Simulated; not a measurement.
The calculation used an electronic-structure code, DFT PBE, scalar-relativistic, plane waves, PAW.

Cutoff 420 eV; k points 6×6×6 on the computed 8-atom cell (Γ-centred); Gaussian smearing, width 0.02 eV; collinear spin from starting moments 0 2.4 0 0 0 0 0 0 μB.

Structure with the computed forces (eV/Å) in the last three columns:

```xyz
8
Lattice="0.0000 4.1922 4.1922 4.2531 0.0000 4.1922 4.2531 4.1922 0.0000" Properties=species:S:1:pos:R:3:forces:R:3 pbc="T T T" pressure_GPa=28.47
Zr    0.0000    0.0000    0.0000    0.0000    0.0000    0.0000
V     4.2531    4.1922    4.1922    0.0000    0.0000    0.0000
F     4.2336    1.9141    4.2534    0.0090    5.1590    0.0850
F     6.8867    4.1922    4.1922  -20.8260    0.0000    0.0000
F     4.2336    6.4703    4.1310    0.0090   -5.1590   -0.0850
F     1.6195    4.1922    4.1922   20.8260    0.0000    0.0000
F     4.2726    4.1310    1.9141   -0.0090   -0.0850    5.1590
F     4.2726    4.2534    6.4703   -0.0090    0.0850   -5.1590
```

Stress tensor (GPa, compression positive):

```
65.43  0.00  0.00
 0.00  9.98  0.00
 0.00  0.00  9.98
```

The cell holds one magnetic atom, so it can only be ferromagnetic; an antiferromagnetic order may lie lower. Some atoms are far too close here, so the PAW spheres overlap strongly and the numbers are rough.

Cost: 1 run of about 1.6 core-minutes, on Arm Neoverse V1 (shared hosts).